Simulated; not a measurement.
# Is this CrSe result the lowest state?

We look at CrSe: a measured crystal structure (space group P6_3/mmc, primitive cell doubled), with 8 atoms per cell. The computed pressure is over 10 GPa in size, so the cell is far from the computed equilibrium volume (the chosen U may not suit it). Source: COD entry 1537593; the sample's temperature and pressure aren't taken into account, and it need not be the stable phase.

Level of theory: development build ahead of 0.2.0, DFT, PBE+U, PAW, plane waves, scalar-relativistic.

```yaml
crystal:
  lattice:
    - [-1.85499908, -3.21295266, 0.0]
    - [-5.56499724, 3.21295266, 0.0]
    - [0.0, 0.0, -6.03]
  atoms:
    - { symbol: Se, position: [0.0, 0.66666667, 0.75] }
    - { symbol: Se, position: [0.5, 0.16666667, 0.75] }
    - { symbol: Se, position: [0.0, 0.33333333, 0.25] }
    - { symbol: Se, position: [0.5, 0.83333333, 0.25] }
    - { symbol: Cr, position: [0.0, 0.0, 0.0], spin: 0.3 }
    - { symbol: Cr, position: [0.5, 0.5, 0.0], spin: 0.3 }
    - { symbol: Cr, position: [0.0, 0.0, 0.5], spin: 0.3 }
    - { symbol: Cr, position: [0.5, 0.5, 0.5], spin: 0.3 }
  symmetry: { detect: false, time_reversal: true }
magnetization:
  spin_polarized: true
hamiltonian:
  xc: pbe
  pseudopotentials: { kind: paw }
  hubbard: { sites: [{ species: Cr, l: d, u_eff: 3.7 }] }
basis:
  ecutwfc: 420
kpoints:
  mp_grid: { grid: [6, 4, 4] }
scf:
  occupations: { method: fermi_dirac, width: 0.05 }
  lower_state_search: "off"
output:
  forces: true
  stress: true
```

Wall time and machine: 53 s on 2 threads of x86-64 server CPU (shared host), peak memory 1.2 GiB.

The end of the output:

```
SCF converged after 17 iterations
Magnetization: 16.0000 μB (68.0000 up, 52.0000 down)
Absolute magnetization: 17.8832 μB (∫|ρ↑−ρ↓|, with the PAW one-centre terms)
Spin contamination: 0.6938 ħ² per cell (⟨S²⟩ above its minimum at these occupations)
Per-site moments (μB) at R_I (Å): [(-0.2074, 1.0804), (-0.2074, 1.0804), (-0.2074, 1.0804), (-0.2074, 1.0804), (3.7574, 1.0804), (3.7574, 1.0804), (3.7574, 1.0804), (3.7574, 1.0804)]
Free energy (F): -35383.478546 eV
Harris-Foulkes:  -35383.478546 eV  (|F-HF|=2.74e-8)
Internal energy: -35383.461518 eV  (E = F + TS)
E sigma→0 (E₀):  -35383.470032 eV
Entropy (-TS):   -0.017028 eV (-2.129 meV/atom)
Fermi energy:    12.913862 eV
--- Forces (eV/Å), atoms counted from 1 ---
  atom   1  Se     0.00516053    -0.00297941    -0.00000116
  atom   2  Se     0.00514570    -0.00297090     0.00001871
  atom   3  Se    -0.00516049     0.00297946     0.00000116
  atom   4  Se    -0.00514567     0.00297093    -0.00001867
  atom   5  Cr     0.00000001     0.00000001    -0.00000000
  atom   6  Cr    -0.00000002     0.00000001     0.00000001
  atom   7  Cr    -0.00000001     0.00000002     0.00000000
  atom   8  Cr    -0.00000002     0.00000001    -0.00000001
--- Stress (GPa, compression-positive) ---
       11.263713       0.028029       0.000000
        0.028029      11.296078      -0.000000
        0.000000      -0.000000      12.533158
  P = ⅓ Tr σ = 11.6976 GPa (116.976 kbar)
```

A static U favours moments and orbital order; the result depends on U and need not be the measured state.

Site moments are taken inside atomic spheres and don't add up to the total.

Eigenvalues of the Hubbard occupation matrices: Cr5 up 0.79 0.79 0.98 0.98 0.99, down 0.03 0.03 0.04 0.12 0.12; Cr6 up 0.79 0.79 0.98 0.98 0.99, down 0.03 0.03 0.04 0.12 0.12; Cr7 up 0.79 0.79 0.98 0.98 0.99, down 0.03 0.03 0.04 0.12 0.12; Cr8 up 0.79 0.79 0.98 0.98 0.99, down 0.03 0.03 0.04 0.12 0.12.

Problem. The run converged. Is this the lowest state of the cell, and if not, what lies lower and how is it reached?

Solution. As far as the runs go, yes: it is the lowest of 6 states reached by 19 converged runs, and the next lies 51.7 meV/atom higher (antiferromagnetic, site moments Se1 0.00, Se2 0.00, Se3 0.00, Se4 0.00, Cr5 3.68, Cr6 -3.68, Cr7 -3.68, Cr8 3.68 μB, total 0.00 μB per cell, no gap on the k-mesh). That doesn't prove a ground state. This multiple of the primitive cell fits some opposed orders; other multiples fit others. Only collinear orders within this cell were tried; the true ground state may need a larger cell. Sign patterns typed on Cr5 Cr6 Cr7 Cr8: ++++, +--+, ++--, +-+-, 00+0; other orders that fit weren't typed.
